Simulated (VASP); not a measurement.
A run of VASP 6.6.1 is set up as follows.

Contents of INCAR:

```
SYSTEM = CaS
PREC = Accurate
ENCUT = 520
EDIFF = 1E-6
ISMEAR = 0
SIGMA = 0.02
LREAL = .FALSE.
LASPH = .TRUE.
NELM = 80
ALGO = Normal
ISIF = 2
LWAVE = .FALSE.
LCHARG = .FALSE.
METAGGA = R2SCAN
LMIXTAU = .TRUE.
```

File KPOINTS:

```
Automatic mesh
0
G
  8 8 8
  0 0 0
```

POSCAR

```
CaS
1.0
    0.0000000000      2.8430000000      2.8430000000
    2.8430000000      0.0000000000      2.8430000000
    2.8430000000      2.8430000000      0.0000000000
Ca S
1 1
Direct
    0.0000000000      0.0000000000      0.0000000000
    0.5000000000      0.5000000000      0.5000000000
```

Contents of KPOINTS_OPT:

```
path GXWKGLUWLK,UX
15
line-mode
reciprocal
 0.0000000000  0.0000000000  0.0000000000  G
 0.5000000000  0.0000000000  0.5000000000  X

 0.5000000000  0.0000000000  0.5000000000  X
 0.5000000000  0.2500000000  0.7500000000  W

 0.5000000000  0.2500000000  0.7500000000  W
 0.3750000000  0.3750000000  0.7500000000  K

 0.3750000000  0.3750000000  0.7500000000  K
 0.0000000000  0.0000000000  0.0000000000  G

 0.0000000000  0.0000000000  0.0000000000  G
 0.5000000000  0.5000000000  0.5000000000  L

 0.5000000000  0.5000000000  0.5000000000  L
 0.6250000000  0.2500000000  0.6250000000  U

 0.6250000000  0.2500000000  0.6250000000  U
 0.5000000000  0.2500000000  0.7500000000  W

 0.5000000000  0.2500000000  0.7500000000  W
 0.5000000000  0.5000000000  0.5000000000  L

 0.5000000000  0.5000000000  0.5000000000  L
 0.3750000000  0.3750000000  0.7500000000  K

 0.6250000000  0.2500000000  0.6250000000  U
 0.5000000000  0.0000000000  0.5000000000  X
```

Potentials or basis: VASP PAW PBE potentials, release 64 (Ca_sv, S).

Run with:

```console
$ cat potpaw_PBE.64/Ca_sv/POTCAR potpaw_PBE.64/S/POTCAR > POTCAR
$ mpirun -np 1 vasp_std > vasp.out
```

Estimate the pressure.

0.6 GPa.

Estimate the band gap on the k mesh.

2.79 eV, indirect (least direct gap 3.62 eV).

Estimate the band gap along the path.

2.79 eV, indirect (least direct gap 3.62 eV).

Levels at the corners of the path, in eV from the valence-band top:
```
point  band 5  band 6  band 7  band 8  band 9  band 10  band 11  band 12
    Γ  -11.81    0.00    0.00    0.00    4.67     4.67     4.67     4.96
    X  -11.17   -2.32   -0.83   -0.83    2.79     6.19     6.82     7.45
    X  -11.17   -2.32   -0.83   -0.83    2.79     6.19     6.80     7.44
    W  -11.04   -1.81   -1.81   -1.56    5.36     5.36     6.66     7.10
    W  -11.04   -1.81   -1.81   -1.56    5.36     5.36     6.66     7.12
    K  -11.06   -2.07   -1.88   -1.04    4.17     6.93     7.06     7.11
    K  -11.06   -2.07   -1.88   -1.04    4.17     6.93     7.07     7.11
    Γ  -11.81    0.00    0.00    0.00    4.67     4.67     4.67     4.96
    Γ  -11.81    0.00    0.00    0.00    4.67     4.67     4.67     4.96
    L  -10.97   -3.12   -1.17   -1.17    5.80     6.70     6.83     6.83
    L  -10.97   -3.12   -1.17   -1.17    5.80     6.70     6.83     6.83
    U  -11.06   -2.07   -1.88   -1.04    4.17     6.93     7.07     7.14
    U  -11.06   -2.07   -1.88   -1.04    4.17     6.94     7.08     7.19
    W  -11.04   -1.81   -1.81   -1.56    5.36     5.36     6.66     7.10
    W  -11.04   -1.81   -1.81   -1.56    5.36     5.36     6.66     7.10
    L  -10.97   -3.12   -1.17   -1.17    5.80     6.70     6.83     6.83
    L  -10.97   -3.12   -1.17   -1.17    5.80     6.70     6.83     6.83
    K  -11.06   -2.07   -1.88   -1.04    4.17     6.93     7.06     7.15
    U  -11.06   -2.07   -1.88   -1.04    4.17     6.93     7.07     7.11
    X  -11.17   -2.32   -0.83   -0.83    2.79     6.19     6.80     7.44
```

Caveat: the PAW data sets were made with another functional, which shifts forces and pressure a little. r2SCAN opens gaps a little over a GGA but as a rule still falls short of measured ones.

Cost: the r2SCAN band structure behind this (2 atoms in its input) took 1.9 min on one MPI rank of Intel Xeon 6975P-C (Granite Rapids). The host was shared with other jobs, which can slow a run.
